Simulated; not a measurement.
**Ti₂O: frozen-core PAW against all-electron methods**

```xyz
3
Lattice="2.8598 0.0000 0.0000 -1.4299 2.4767 0.0000 0.0000 0.0000 4.6168" Properties=species:S:1:pos:R:3 pbc="T T T"
Ti    1.4299    0.8256    1.2869
Ti    0.0000    1.6511    3.3299
O     0.0000    0.0000    0.0000
```

Atom numbers follow the list: Ti1, Ti2, O3.

The geometry is COD entry 1532773, unchecked; take it as a test cell. The listed cell was then made from it by scaling, straining or moving an atom.

Levels of theory: DFT, PBEsol, PAW with the program's default frozen-core files, scalar-relativistic; DFT, PBEsol, all-electron LAPW, scalar-relativistic.

For PAW: a Γ-centred 13×13×7 k mesh, Fermi–Dirac smearing of 0.05 eV, cutoff 420 eV, no spin polarisation; the PAW files were made with PBE, and the program remakes their frozen cores for this functional. LAPW targets a basis error of 1 meV/atom. The runs share mesh, smearing and spin set-up. Plane-wave (PAW) pressures include the program's estimate of the Pulay term.

Stress and pressure are positive in compression.

The change that made this cell: volume scaled by 0.94.

PAW results:

| quantity | PAW |
| --- | --- |
| pressure (GPa) | 19.70 |
| stress xx (GPa) | 17.60 |
| stress zz (GPa) | 23.89 |
| force on Ti1, z (eV/Å) | -1.357 |

(1) What does full-potential LAPW give for the same quantities?

Answers

(1) 
```json
{"quantity": "pressure (GPa)", "LAPW": "19.70"}
{"quantity": "stress xx (GPa)", "LAPW": "17.62"}
{"quantity": "stress zz (GPa)", "LAPW": "23.87"}
{"quantity": "force on Ti1, z (eV/Å)", "LAPW": "-1.357"}
```

Of two timed runs behind this (inputs of 3 atoms), the shorter took 4.9 s of wall time and the longer 50 s, on one thread of Arm Neoverse V2. Launch command: `dft run input.yaml --threads 1 --pin off --max-ram 4096MiB --backend cpu --events-out ev --progress --plain --runs-dir out`. The hosts were shared, so the times are rough. The program was a development build.
